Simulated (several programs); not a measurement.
**MoSe2 (P6_3/mmc) from semi-empirical methods to plane-wave DFT**

Measured values to be reproduced:
- volume: 20.18 Å³ an atom (from the lattice constants; a, hexagonal cell; a printed reference work on crystal structures and lattice constants of layered hexagonal compounds)

A 6-atom cell of MoSe2 started from a crystallographic database, relaxed with r2SCAN+rVV10 in the unnamed code, was computed with several methods. It is hexagonal, P6_3/mmc (No. 194); a = 3.305 Å, c = 13.093 Å in the conventional setting, 20.65 Å³ an atom. Mo is surrounded by 6 Se at 2.53 Å; Se is surrounded by 3 Mo at 2.53 Å. Calculated for a static, non-magnetic cell.

```
CELL_PARAMETERS angstrom
3.30534 0.00000 0.00000
-1.65267 2.86251 0.00000
0.00000 0.00000 13.09337
ATOMIC_POSITIONS crystal
Mo 0.33333 0.66667 0.25000
Mo 0.66667 0.33333 0.75000
Se 0.33333 0.66667 0.62342
Se 0.66667 0.33333 0.12342
Se 0.33333 0.66667 0.87658
Se 0.66667 0.33333 0.37658
```

Gaps and times are for a single point on this cell; volume and bulk modulus come from each method's own relaxation or energy curve at fixed shape, which is too stiff where a cell has free coordinates or axes. Times are rough, from shared hosts (AMD EPYC 7R13 Processor; Arm Neoverse V1; NVIDIA H100 80GB HBM3), and each method has its own mesh and cell size. A double dagger marks a value from a curve with shape and coordinates held. PM6 (MOPAC), PM7 (MOPAC), GFN1-xTB (tblite), GFN2-xTB (tblite) treat a cluster of cells at its zone centre, which samples few k points: where these miss a band edge, the gap comes out too large for that reason alone. Gaps from k meshes are read at a limited set of points (mesh, symmetry points, PBE's band edges), so each method's own least gap may be somewhat smaller. xTB and the PM methods were fitted mostly to molecules, and can miss a solid's gap by electronvolts. Minimal bases can be far off for gaps. Times of the plane-wave ladder aren't listed, since it ran on unlike processors and cards. Curves at held shape can't give the bulk modulus of a layered or molecular crystal, so none is listed. d marks a direct gap, i an indirect one (no mark: not told apart), a dash a value that wasn't computed or didn't pass its checks.

| method | kind | gap (eV) | own volume (Å³/atom) | bulk modulus (GPa) | atoms computed | processor time |
| --- | --- | --- | --- | --- | --- | --- |
| PBE-D3(BJ) | semilocal | – | 19.74 | – | 6 | – |
| r2SCAN+rVV10 | semilocal | – | 20.65 | – | 6 | – |
| PBE-D4 | semilocal | – | 19.89 | – | 6 | – |
| GFN1-xTB (tblite) | tight binding | 1.33 | 21.97‡ | – | cluster | – |
| light PBE (260 eV and a coarse mesh) | light plane-wave | 0.91 i | – | – | 6 | 3.9 s |
| GFN2-xTB (tblite) | tight binding | 1.22 | – | – | cluster | – |
| LDA | semilocal | 0.83 i | – | – | 6 | – |
| PM6 (MOPAC) | semi-empirical | 3.19 | – | – | cluster | – |
| PBE | semilocal | 0.89 i | – | – | 6 | – |
| PBE/SZV (CP2K) | small basis | 0.70 i | – | – | 6 | – |
| PBE+SOC | semilocal | 0.88 i | – | – | 6 | – |
| r2SCAN | semilocal | 1.00 i | – | – | 6 | – |
| PM7 (MOPAC) | semi-empirical | 3.21 | – | – | cluster | – |
| PBE/DZVP (CP2K) | small basis | 0.90 i | 21.26‡ | – | 6 | – |
| r2SCANh | hybrid | 1.45 i | – | – | 6 | – |
| HSE06 | hybrid | 1.39 i | – | – | 6 | – |
| PBE0 | hybrid | 2.05 i | – | – | 6 | – |
| DDH-PBE0 | hybrid | 1.22 i | – | – | 6 | – |

Against HSE06 (1.39 eV) and with closed or daggered gaps left aside, the nearest gap at the points sampled is that of GFN1-xTB (tblite) (-0.06 eV) and the farthest that of PM7 (MOPAC) (+1.82 eV). HSE06 is only a yardstick of convenience, and nearness to it can be luck.

Runs without a result: GLLB-SC (GPAW) (single point).

Comparison with experiment:
- Volume, measured 20.18 Å³ an atom: PBE-D3(BJ) -2.2 %, r2SCAN+rVV10 +2.3 %, PBE-D4 -1.4 %.
The calculations are for a static lattice; samples hold vibrations, temperature and, in optical gaps, excitons. A measured value is shown where most reports agree with it, and only for the quantities listed.

Only the rows marked +SOC include spin-orbit coupling.
